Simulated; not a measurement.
**Stress against strain in TiC**

```
CELL_PARAMETERS angstrom
0.00000 2.16400 2.16400
2.16400 0.00000 2.16400
2.16400 2.16400 0.00000
ATOMIC_POSITIONS crystal
Ti 0.00000 0.00000 0.00000
C 0.50000 0.50000 0.50000
```

Atom numbers follow the list: Ti1, C2.

The cell is COD entry 9012564, as deposited and not checked against the literature; nothing was relaxed.

Method: DFT, PBE, all-electron LAPW, scalar-relativistic.

The runs use a Γ-centred 16×16×16 k mesh, Fermi–Dirac smearing of 0.03 eV, basis error target 1 meV/atom, no spin polarisation.

The strain is applied along the Cartesian axes of the cell as listed (γ is the engineering shear, twice εxy = εyz = εzx). Fractional coordinates are held (clamped ions).

σ is the change of stress from the unstrained cell, whose pressure is 0.84 GPa (positive in compression); in σ tension is positive, so slopes are stress–strain coefficients at that pressure. In a metal the k mesh adds noise.

Only quantities that a quadratic follows smoothly over the whole series are listed; rougher ones are left out.

| γ | σxy (GPa) |
| --- | --- |
| -0.0300 | -4.79 |
| -0.0200 | -3.14 |
| -0.0100 | -1.54 |
| 0.0000 | 0.00 |
| 0.0200 | 3.39 |
| 0.0300 | 5.25 |

(1) Fit the series and read off the stiffness at zero strain.

(2) One run, at γ = 0.0100, is withheld. Predict its row.

Answers

(1) Least-squares fits y = p0 + p1 x + p2 x² to the rows give σxy (GPa): p1 = 166, p2 = 210. So C44 (clamped ions) = 166 GPa.

(2) The fits give 1.72; the run gave 1.63.

Run times: 7 timed runs behind this (inputs of 2 atoms) took 14 to 54 s of wall time each (median 27 s), on one thread of Arm Neoverse V2 or Intel Xeon 6975P-C (Granite Rapids), where recorded. Launch command of the longest: `dft run input.yaml --threads 1 --pin off --max-ram 3072MiB --backend cpu --events-out ev --progress --plain --runs-dir out`. Some hosts were shared, so the times are rough. The program was a development build.
